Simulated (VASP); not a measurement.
The system is SrClF.

```
CELL_PARAMETERS angstrom
4.12963 0.00000 0.00000
0.00000 4.12963 0.00000
0.00000 0.00000 6.97661
ATOMIC_POSITIONS crystal
Sr 0.00000 0.50000 0.79950
Sr 0.50000 0.00000 0.20050
Cl 0.50000 0.00000 0.64490
Cl 0.00000 0.50000 0.35510
F 0.50000 0.50000 0.00000
F 0.00000 0.00000 0.00000
```

The cell comes from a database or a generator and needn't be the stable form of this composition.

| Quantity | Value |
| --- | --- |
| Program | VASP 6.6.1 |
| Task | relaxation of cell and atoms |
| Functional | PBEsol |
| Potentials or basis | VASP PAW PBE potentials, release 64 (Sr_sv, Cl, F) |
| Cutoff | 600 eV |
| k mesh | 6 × 6 × 4 |
| Occupations | gaussian, width 0.02 eV |
| Spin | no spin polarisation |

At the start: pressure -1.4 GPa; volume 19.83 Å³/atom.

Q: How do energy, volume and symmetry change on relaxing?

A: Over 7 steps the energy falls by 2.4 meV/atom and the volume is 19.30 Å³/atom (-2.7 %); space group P4/nmm (No. 129, to 0.05 Å).

Step by step:
| step | energy change (eV) | largest force (eV/Å) | pressure (GPa) | volume (Å³) |
| --- | --- | --- | --- | --- |
| 1 | 0.0000 | 0.0223 | -1.41 | 118.98 |
| 2 | -0.0133 | 0.0844 | 0.00 | 116.00 |
| 3 | -0.0133 | 0.0838 | -0.01 | 116.02 |
| 4 | -0.0140 | 0.0509 | 0.00 | 115.92 |
| 5 | -0.0144 | 0.0228 | 0.01 | 115.75 |
| 6 | -0.0144 | 0.0156 | 0.00 | 115.76 |
| 7 | -0.0145 | 0.0031 | -0.02 | 115.79 |

Final structure:
```yaml
crystal:
  lattice:
    - [4.09235, 0.00000, 0.00000]
    - [0.00000, 4.09235, 0.00000]
    - [0.00000, 0.00000, 6.91382]
  atoms:
    - { symbol: Sr, position: [0.00000, 0.50000, 0.79808] }
    - { symbol: Sr, position: [0.50000, 0.00000, 0.20192] }
    - { symbol: Cl, position: [0.50000, 0.00000, 0.64350] }
    - { symbol: Cl, position: [0.00000, 0.50000, 0.35650] }
    - { symbol: F, position: [0.50000, 0.50000, 0.00000] }
    - { symbol: F, position: [0.00000, 0.00000, 0.00000] }
```

Caveat: the PAW data sets were made with another functional, which shifts forces and pressure a little.

Timing: the PBEsol cell relaxation behind this (6 atoms in its input) took 3.9 min of wall time on one MPI rank of Intel Xeon 6975P-C (Granite Rapids). The command was `mpirun -np 1 vasp_std > vasp.out`. The host was shared with other jobs.
